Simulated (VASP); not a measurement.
# NiO2 (P-3m1) in VASP: further runs, part 3 of 3

VASP 6.6.1. Earlier steps stand in the parts before.

## 5. Band structure, LDA, collinear spin, ferromagnetic start

Contents of INCAR:

```
SYSTEM = NiO2
PREC = Accurate ; ENCUT = 520
EDIFF = 1E-8 ; ISMEAR = -1
SIGMA = 0.05 ; LREAL = .FALSE.
LASPH = .TRUE. ; NELM = 100
ALGO = Conjugate ; ISIF = 2
LWAVE = .FALSE. ; LCHARG = .FALSE.
ISPIN = 2 ; MAGMOM = 1 0 0
LORBIT = 11 ; LMAXMIX = 4
```

Contents of KPOINTS:

```
regular mesh
0
G
  8 8 5
  0 0 0
```

Contents of POSCAR:

```
NiO2
1.0
    2.7987818650      0.0000000000      0.0000000000
   -1.3993909325      2.4238161948      0.0000000000
    0.0000000000      0.0000000000      4.6182730000
Ni O
1 2
Direct
    0.0000000000      0.0000000000      0.5000000000
    0.3333333333      0.6666666667      0.2939610000
    0.6666666667      0.3333333333      0.7060390000
```

Contents of KPOINTS_OPT:

```
path GMKGALHA,LM,KH
10
line-mode
reciprocal
 0.0000000000  0.0000000000  0.0000000000  G
 0.5000000000  0.0000000000  0.0000000000  M

 0.5000000000  0.0000000000  0.0000000000  M
 0.3333333333  0.3333333333  0.0000000000  K

 0.3333333333  0.3333333333  0.0000000000  K
 0.0000000000  0.0000000000  0.0000000000  G

 0.0000000000  0.0000000000  0.0000000000  G
 0.0000000000  0.0000000000  0.5000000000  A

 0.0000000000  0.0000000000  0.5000000000  A
 0.5000000000  0.0000000000  0.5000000000  L

 0.5000000000  0.0000000000  0.5000000000  L
 0.3333333333  0.3333333333  0.5000000000  H

 0.3333333333  0.3333333333  0.5000000000  H
 0.0000000000  0.0000000000  0.5000000000  A

 0.5000000000  0.0000000000  0.5000000000  L
 0.5000000000  0.0000000000  0.0000000000  M

 0.3333333333  0.3333333333  0.0000000000  K
 0.3333333333  0.3333333333  0.5000000000  H
```

Potentials or basis: VASP PAW LDA potentials, release 64 (Ni, O).

Started as:

```bash
$ cat potpaw_LDA.64/Ni/POTCAR potpaw_LDA.64/O/POTCAR > POTCAR
$ mpirun -np 1 vasp_std > vasp.out
```

OUTCAR:

```text
SYSTEM = NiO2
   PREC = Accurate
   ENCUT = 520
   EDIFF = 1E-8
   ISMEAR = -1
   LREAL = .FALSE.
   LASPH = .TRUE.
   NELM = 100
   ISIF = 2
   ISPIN = 2
   LORBIT = 11

 ion  position               nearest neighbor table
   1  0.000  0.000  0.500-   2 1.88   3 1.88   3 1.88   2 1.88   3 1.88   2 1.88
   2  0.333  0.667  0.294-   1 1.88   1 1.88   1 1.88
   3  0.667  0.333  0.706-   1 1.88   1 1.88   1 1.88

  LATTYP: Found a hexagonal cell.
 ALAT       =     2.7987818650
 C/A-ratio  =     1.6501010878

  Lattice vectors:

 A1 = (   2.7987818650,   0.0000000000,   0.0000000000)
 A2 = (  -1.3993909325,   2.4238161948,   0.0000000000)
 A3 = (   0.0000000000,   0.0000000000,   4.6182730000)

Analysis of symmetry for initial positions (statically):
=====================================================================
 Subroutine PRICEL returns:
 Original cell was already a primitive cell.

 Routine SETGRP: Setting up the symmetry group for a
 hexagonal supercell.

 Subroutine GETGRP returns: Found 12 space group operations
 (whereof 12 operations were pure point group operations)
 out of a pool of 24 trial point group operations.

The static configuration has the point symmetry D_3d.

Analysis of symmetry for dynamics (positions and initial velocities):
=====================================================================
 Subroutine PRICEL returns:
 Original cell was already a primitive cell.

 Routine SETGRP: Setting up the symmetry group for a
 hexagonal supercell.

 Subroutine GETGRP returns: Found 12 space group operations
 (whereof 12 operations were pure point group operations)
 out of a pool of 24 trial point group operations.

The dynamic configuration has the point symmetry D_3d.

Analysis of structural, dynamic, and magnetic symmetry:
=====================================================================
 Subroutine PRICEL returns:
 Original cell was already a primitive cell.

 Routine SETGRP: Setting up the symmetry group for a
 hexagonal supercell.

 Subroutine GETGRP returns: Found 12 space group operations
 (whereof 12 operations were pure point group operations)
 out of a pool of 24 trial point group operations.

The overall configuration has the point symmetry D_3d.

 Subroutine INISYM returns: Found 12 space group operations
 (whereof 12 operations are pure point group operations),
 and found     1 'primitive' translations

----------------------------------------------------------------------------------------

                                     Primitive cell

  volume of cell :      31.3291

  direct lattice vectors                    reciprocal lattice vectors
     2.798781865  0.000000000  0.000000000     0.357298299  0.206286269  0.000000000
    -1.399390933  2.423816195  0.000000000     0.000000000  0.412572538  0.000000000
     0.000000000  0.000000000  4.618273000     0.000000000  0.000000000  0.216531158

  length of vectors
     2.798781865  2.798781865  4.618273000     0.412572538  0.412572538  0.216531158

  position of ions in fractional coordinates (direct lattice)
     0.000000000  0.000000000  0.500000000
     0.333333333  0.666666667  0.293961000
     0.666666667  0.333333333  0.706039000

[... 76 lines left out ...]
   NELM   =    100;   NELMIN=  2; NELMDL= -5     # of ELM steps
   EDIFF  = 0.1E-07   stopping-criterion for ELM
   LREAL  =      F    real-space projection
   EDIFFG = 0.1E-06   stopping-criterion for IOM
   NSW    =      0    number of steps for IOM
   IBRION =     -1    ionic relax: 0-MD 1-quasi-New 2-CG
   NFREE  =      0    steps in history (QN), initial steepest desc. (CG)
   ISIF   =      2    stress and relaxation
   ISYM   =      2    0-nonsym 1-usesym 2-fastsym
   POTIM  = 0.5000    time-step for ionic-motion
   TEBEG  =    0.0;   TEEND  =   0.0 temperature during run
   PSTRESS=    0.0 pullay stress
   NELECT =      22.0000    total number of electrons
   NUPDOWN=      -1.0000    fix difference up-down
   EMIN   =  10.00;   EMAX   =-10.00  energy-range for DOS
   EFERMI =   0.00;   METHOD = LEGACY
   ISMEAR =    -1;   SIGMA  =   0.05  broadening in eV -4-tet -1-fermi 0-gaus
   EFERMI_NEDOS =   21; number of points for ismear=-14 and -15
   IALGO  =     58    algorithm
   IMIX   =      4    mixing-type and parameters
     AMIX     =   0.40;   BMIX     =  1.00
     AMIX_MAG =   1.60;   BMIX_MAG =  1.00
  volume/ion in A,a.u.               =      10.44        70.47
  Fermi-wavevector in a.u.,A,eV,Ry     =   1.455123  2.749783 28.808732  2.117382
  Thomas-Fermi vector in A             =   2.572194
   LORBIT       =     11    0 simple, 1 ext, 2 COOP (PROOUT), +10 PAW based schemes
   GGA     = CA    functional components
   LHFCALC =     F    Hartree Fock is set to
   AEXX    =    0.0000 exact exchange contribution
   IVDW    =     0    specifies the selected vdW correction
   LEPSILON=     F    determine dielectric tensor
   LRPA    =     F    only Hartree local field effects (RPA)
 spin polarized calculation
  energy-cutoff  :      520.00
  volume of cell :       31.33
 maximum number of plane-waves:       857
 NGX is ok and might be reduce to    24
   NGX = 11   NGY = 11   NGZ = 17

 number of electron      22.0000018 magnetization      -0.0000000

 number of electron      22.0000018 magnetization       0.0000000

 Free energy of the ion-electron system (eV)
  ---------------------------------------------------
  ext. energy  EPLUGINS =         0.00000000
  ---------------------------------------------------
  free energy    TOTEN  =       -20.09348208 eV

  energy without entropy =      -20.09346751  energy(sigma->0) =      -20.09347480

 E-fermi :   2.8728     XC(G=0): -11.4150

 val. band max:        2.4426623037   @ k =   0.1250   0.0000   0.4000
 cond. band min:       3.2985936389   @ k =   0.2500   0.0000   0.4000
 fundamental gap:      0.8559313352
 Fermi energy:         2.8727879514

 spin component 1

 k-point     1 :       0.0000    0.0000    0.0000
  band No.  band energies     occupation
      1     -16.9254      1.00000
      2     -14.4142      1.00000
      3      -3.3779      1.00000
      4      -3.0943      1.00000
      5      -3.0943      1.00000
      6       0.2965      1.00000
[... 435 lines left out ...]
      5      -2.1606      1.00000
      6      -1.4679      1.00000
[... 8 lines left out ...]
     15      16.7110      0.00000
     16      16.9713      0.00000

 [... further k-points ...]

 spin component 2

 k-point     1 :       0.0000    0.0000    0.0000
  band No.  band energies     occupation
      1     -16.9254      1.00000
      2     -14.4142      1.00000
      3      -3.3779      1.00000
      4      -3.0943      1.00000
      5      -3.0943      1.00000
      6       0.2965      1.00000
[... 435 lines left out ...]
      5      -2.1606      1.00000
      6      -1.4679      1.00000
[... 8 lines left out ...]
     15      16.7115      0.00000
     16      16.9709      0.00000

 [... further k-points ...]

------------------------ aborting loop because EDIFF is reached ----------------------------------------

  FORCE on cell =-STRESS in cart. coord.  units (eV):
  Direction    XX          YY          ZZ          XY          YZ          ZX
  --------------------------------------------------------------------------------------
  -------------------------------------------------------------------------------------
  Total       -2.1234554     -2.1234554     -1.8956413      0.0000000      0.0000000      0.0000000
  in kB     -108.5938874   -108.5938874    -96.9434380      0.0000000      0.0000000      0.0000000
  external PRESSURE =    -104.7104043 kB  Pullay stress =       0.0000000 kB

 VOLUME and BASIS-vectors are now :
 -----------------------------------------------------------------------------
  energy-cutoff  :      520.00
  volume of cell :       31.33
      direct lattice vectors                 reciprocal lattice vectors
     2.798781865  0.000000000  0.000000000     0.357298299  0.206286269  0.000000000
    -1.399390933  2.423816195  0.000000000     0.000000000  0.412572538  0.000000000
     0.000000000  0.000000000  4.618273000     0.000000000  0.000000000  0.216531158

 POSITION                                       TOTAL-FORCE (eV/Angst)
 -----------------------------------------------------------------------------------
      0.00000      0.00000      2.30914        -0.000000      0.000000      0.000000
     -0.00000      1.61588      1.35759        -0.000000      0.000000      0.795471
      1.39939      0.80794      3.26068         0.000000     -0.000000     -0.795471
 -----------------------------------------------------------------------------------
    total drift:                               -0.000000      0.000000      0.000000

  FREE ENERGIE OF THE ION-ELECTRON SYSTEM (eV)
  ---------------------------------------------------
  free  energy   TOTEN  =       -20.0934820840 eV

  energy  without entropy=      -20.0934675143  energy(sigma->0) =      -20.09347480

 total charge

# of ion       s       p       d       tot
------------------------------------------
    1        0.510   0.808   8.227   9.544
    2        1.582   3.297   0.000   4.878
    3        1.582   3.297   0.000   4.878
--------------------------------------------------
tot          3.673   7.401   8.227  19.301

 magnetization (x)

# of ion       s       p       d       tot
------------------------------------------
    1        0.000  -0.000  -0.000  -0.000
    2       -0.000   0.000   0.000   0.000
    3       -0.000   0.000   0.000   0.000
--------------------------------------------------
tot          0.000   0.000  -0.000   0.000
```

Run time: 73 s. Hardware: 1 thread of Intel Xeon Platinum 8488C (Sapphire Rapids), shared host; peak memory 0.22 GiB.

What came out:

* Free energy: -20.0935 eV
* Pressure: -10.5 GPa
* Largest force: 0.795 eV/Å
* Band gap on the k mesh: 0.86 eV, indirect (least direct gap 1.09 eV)
* Band gap along the path: 0.94 eV, indirect (least direct gap 1.23 eV)
* Net moment: 0.00 μB per cell
* Valence electrons inside the program's atomic spheres: Ni 9.54; O 4.88

Forces in eV/Å, atoms in the order of the input:
```
Ni   0.000  0.000  0.000
O    0.000  0.000  0.795
O    0.000  0.000 -0.795
```

Levels at the corners of the path, in eV from the valence-band top:
Spin up:
```csv
point,band 9,band 10,band 11,band 12,band 13,band 14
Γ,-1.09,-0.77,-0.44,2.09,2.09,7.50
M,-1.75,-1.69,-1.03,1.47,2.04,12.25
M,-1.75,-1.69,-1.03,1.47,2.04,12.25
K,-1.82,-0.74,-0.74,1.19,1.19,13.65
K,-1.82,-0.74,-0.74,1.19,1.19,13.65
Γ,-1.09,-0.77,-0.44,2.09,2.09,7.50
Γ,-1.09,-0.77,-0.44,2.09,2.09,7.50
A,-1.12,-1.12,-0.11,2.13,2.13,9.66
A,-1.12,-1.12,-0.11,2.13,2.13,9.66
L,-1.72,-1.57,-1.11,1.47,1.96,11.48
L,-1.72,-1.57,-1.11,1.47,1.96,11.48
H,-1.81,-0.85,-0.85,1.50,1.50,13.28
H,-1.81,-0.85,-0.85,1.50,1.50,13.28
A,-1.12,-1.12,-0.11,2.13,2.13,9.66
L,-1.72,-1.57,-1.11,1.47,1.96,11.48
M,-1.75,-1.69,-1.03,1.47,2.04,12.25
K,-1.82,-0.74,-0.74,1.19,1.19,13.65
H,-1.81,-0.85,-0.85,1.50,1.50,13.28
```
Spin down:
| point | band 8 | band 9 | band 10 | band 11 | band 12 | band 13 | band 14 | band 15 |
| --- | --- | --- | --- | --- | --- | --- | --- | --- |
| Γ | -1.09 | -1.09 | -0.77 | -0.44 | 2.09 | 2.09 | 7.50 | 10.89 |
| M | -2.21 | -1.75 | -1.69 | -1.03 | 1.47 | 2.04 | 12.25 | 13.09 |
| M | -2.21 | -1.75 | -1.69 | -1.03 | 1.47 | 2.04 | 12.25 | 13.09 |
| K | -2.75 | -1.82 | -0.74 | -0.74 | 1.19 | 1.19 | 13.65 | 14.60 |
| K | -2.75 | -1.82 | -0.74 | -0.74 | 1.19 | 1.19 | 13.65 | 14.60 |
| Γ | -1.09 | -1.09 | -0.77 | -0.44 | 2.09 | 2.09 | 7.50 | 10.89 |
| Γ | -1.09 | -1.09 | -0.77 | -0.44 | 2.09 | 2.09 | 7.50 | 10.89 |
| A | -2.12 | -1.12 | -1.12 | -0.11 | 2.13 | 2.13 | 9.66 | 9.68 |
| A | -2.12 | -1.12 | -1.12 | -0.11 | 2.13 | 2.13 | 9.66 | 9.68 |
| L | -1.75 | -1.72 | -1.57 | -1.11 | 1.47 | 1.96 | 11.48 | 12.64 |
| L | -1.75 | -1.72 | -1.57 | -1.11 | 1.47 | 1.96 | 11.48 | 12.64 |
| H | -3.03 | -1.81 | -0.85 | -0.85 | 1.50 | 1.50 | 13.28 | 14.56 |
| H | -3.03 | -1.81 | -0.85 | -0.85 | 1.50 | 1.50 | 13.28 | 14.56 |
| A | -2.12 | -1.12 | -1.12 | -0.11 | 2.13 | 2.13 | 9.66 | 9.68 |
| L | -1.75 | -1.72 | -1.57 | -1.11 | 1.47 | 1.96 | 11.48 | 12.64 |
| M | -2.21 | -1.75 | -1.69 | -1.03 | 1.47 | 2.04 | 12.25 | 13.09 |
| K | -2.75 | -1.82 | -0.74 | -0.74 | 1.19 | 1.19 | 13.65 | 14.60 |
| H | -3.03 | -1.81 | -0.85 | -0.85 | 1.50 | 1.50 | 13.28 | 14.56 |

## 6. The runs side by side

```csv
level,potentials or basis,further INCAR settings,other keys,gap on the mesh (eV),pressure (GPa),moment (μB),largest force (eV/Å)
SCAN,"VASP PAW PBE potentials, release 64 (Ni, O)",ALGO = Normal; EDIFF = 1e-06,-,1.59,-5.5,0.00,0.36
TPSS,"VASP PAW PBE potentials, release 64 (Ni, O)",ALGO = Normal; EDIFF = 1e-06,-,1.17,2.2,0.00,0.01
TB-mBJ,"VASP PAW PBE potentials, release 64 (Ni, O)",ALGO = Normal; EDIFF = 1e-06,-,2.28,-,0.00,-
LDA,"VASP PAW LDA potentials, release 64 (Ni, O)",ALGO = Conjugate; EDIFF = 1e-08,EDIFF = 1e-08; ALGO = Conjugate,0.86,-10.5,0.00,0.80
```

Alike in all rows: task band structure; spin collinear, ferromagnetic start; cell as given; k mesh 8 × 8 × 5; cutoff (eV) 520; smearing fermi-dirac 0.05 eV.

Caveats: the PAW data sets were made with another functional, which shifts forces and pressure a little (some runs).

Total energies depend on the potentials used, so only differences within one code and one set of settings carry meaning.
